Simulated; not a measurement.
**Si (P6/mmm), ideal shear of a crystal plane**

Theory: DFT r2SCAN, scalar-relativistic, plane waves, PAW. Settings: plane waves to 500 eV, k-mesh 26×26×6 (Γ-centred), Gaussian smearing 0.15 eV. No spin polarisation. Energies are free energies at this smearing, counted from the undisturbed cell; pressure is positive in compression.

The starting cell (relaxed at this level; this form isn't the usual structure):

```
Si
1.0
    -2.62900    0.00000    0.00000
    -1.31450   -2.27678    0.00000
     0.00000    0.00000    9.97520
Si
4
Direct
  0.00000 0.00000 0.87500
  0.00000 0.00000 0.12500
  0.00000 0.00000 0.37500
  0.00000 0.00000 0.62500
```

The cut lies on the cell's a–b face, a (0 0 1) plane (indices in the standard cell, whose axes needn't be the Cartesian ones shown) of area 5.99 Å², between layers 2.49 Å apart. Vector c is tilted by f times 1·a + 0·b (length 2.629 Å) with the atoms' Cartesian places fixed: one unrelaxed fault a cell. The traction is dγ/du, the slope of γ against the slip u in Å. Some rows repeat others by symmetry and weren't run.

```csv
f,γ (mJ/m²),traction (GPa)
0.0000,0,0.0
0.1000,82,6.2
0.2000,316,11.3
0.3000,646,12.8
0.4000,937,8.3
0.5000,1047,0.1
0.6000,937,-8.3
0.7000,646,-12.8
0.8000,316,-11.3
0.9000,82,-6.2
```

Problem. Read off the first barrier and the stress needed to climb it, and compare with Frenkel's sinusoid.

Solution. The first sampled maximum lies at f = 0.500, a slip of 1.31 Å, with γ ≈ 1047 mJ/m², which stands in for the unstable fault energy γ_us, and the steepest sampled slope before it is 12.8 GPa. A sinusoid γ = γ_us sin²(πu/λ) with its maximum there has λ = 2.63 Å and a largest slope πγ_us/λ = 12.5 GPa (1 mJ/m² per Å = 0.01 GPa).

Problem. Is there a metastable fault on this line?

Solution. Apart from points where γ returns to about zero, no local minimum shows among the samples, so at this sampling the line offers no fault for a dislocation to split on; a fault can still lie off the line.

The cut is rigid; relaxing the faces lowers these energies and usually the stresses.

In a metal these slopes depend on the k mesh and the smearing.

Cost: 6 runs of about 4.9 core-minutes in all, on AMD EPYC 9R45 (Zen 5) (shared hosts).